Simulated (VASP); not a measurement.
## CoC23 (a cell with a defect): single point with PBEsol+U

Crystal: CoC23 (a cell with a defect).

```
Co C
1.0
     0.00000    5.35032    5.35032
     3.56688    0.00000    3.56688
     3.56688    3.56688    0.00000
Co C
1 23
Direct
  0.99833 0.00087 0.99768
  0.00094 0.99912 0.49626
  0.00095 0.49907 0.99639
  0.00103 0.49936 0.49650
  0.33386 0.00155 0.99894
  0.33864 0.99881 0.48970
  0.33868 0.49251 0.99601
  0.33309 0.50005 0.49748
  0.66808 0.99819 0.99544
  0.66175 0.00160 0.50203
  0.66178 0.50482 0.99885
  0.66789 0.49901 0.49634
  0.09381 0.13605 0.13331
  0.09583 0.13450 0.58275
  0.09590 0.58578 0.13157
  0.08482 0.62407 0.62134
  0.42544 0.11857 0.11573
  0.41368 0.12534 0.62679
  0.41374 0.62933 0.12276
  0.41836 0.62334 0.62055
  0.71767 0.14174 0.13894
  0.75115 0.12518 0.62104
  0.75114 0.62378 0.12248
  0.74919 0.62499 0.62222
```

```json
{
  "Program": "VASP 6.6.1",
  "Task": "single point",
  "Functional": "PBEsol",
  "Potentials or basis": "VASP PAW PBE potentials, release 64 (Co, C)",
  "Cutoff": "450 eV",
  "k mesh": "3 × 4 × 4",
  "Occupations": "gaussian, width 0.03 eV",
  "Spin": "collinear spin, ferromagnetic start",
  "Starting moments": "[5.0, 0.0, 0.0, 0.0, 0.0, 0.0, 0.0, 0.0, 0.0, 0.0, 0.0, 0.0, 0.0, 0.0, 0.0, 0.0, 0.0, 0.0, 0.0, 0.0, 0.0, 0.0, 0.0, 0.0] μB",
  "Fixed moment": "5 μB",
  "Hubbard terms": "Co d U = 4 eV"
}
```

| Item | Value |
| --- | --- |
| Largest force | 2.468 eV/Å |
| Net moment | 5.00 μB per cell |
| Site moments | Co +3.03; C +0.03, +0.02, +0.01, -0.00, +0.26, +0.09, +0.04, +0.21 μB |
| Valence electrons inside the program's atomic spheres | Co 9.52; C 2.59, 2.58, 2.61, 2.71, 2.69, 2.57, 2.68, 2.56 |

Forces on the atoms (eV/Å):
```
Co   0.454 -0.620 -0.643
C   -0.013 -0.012  0.571
C   -0.016  0.573 -0.009
C   -0.573  0.020  0.024
C    0.124 -0.022 -0.019
C    0.084 -0.115 -0.067
C    0.083 -0.066 -0.118
C   -0.021  0.017  0.026
C    0.056 -0.186 -0.185
C    0.056 -0.019 -0.046
C    0.050 -0.046 -0.026
C    0.016 -0.026 -0.014
C    1.355  1.458  1.459
C   -1.478 -1.195  1.496
C   -1.466  1.481 -1.210
C    0.026 -0.025 -0.024
C   -0.086  0.026  0.015
C   -0.057  0.025 -0.003
C   -0.046 -0.019  0.037
C    0.026  0.031  0.024
C    1.373 -1.203 -1.212
C   -0.007 -0.015 -0.041
C   -0.006 -0.037 -0.009
C    0.065 -0.026 -0.023
```

Eigenvalues of the final occupation matrices:
```tsv
site	spin	trace	eigenvalues
site 1 d	1	5.07	0.98 0.98 1.03 1.04 1.04
site 1 d	2	2.56	0.10 0.10 0.78 0.79 0.79
```

Run time: 3.5 min on 4 MPI ranks on Intel(R) Xeon(R) 6975P-C (Granite Rapids), with other jobs on the host, peak memory 0.46 GiB a rank.

Caveat: the k mesh is coarse (spacing up to 0.38 Å⁻¹), so the values aren't converged; the PAW data sets were made with another functional, which shifts forces and pressure a little; the total moment is fixed, so each spin has its own Fermi level; the U is typed as a test and isn't derived for this compound. The state reached can hang on the start; a lower one may exist.
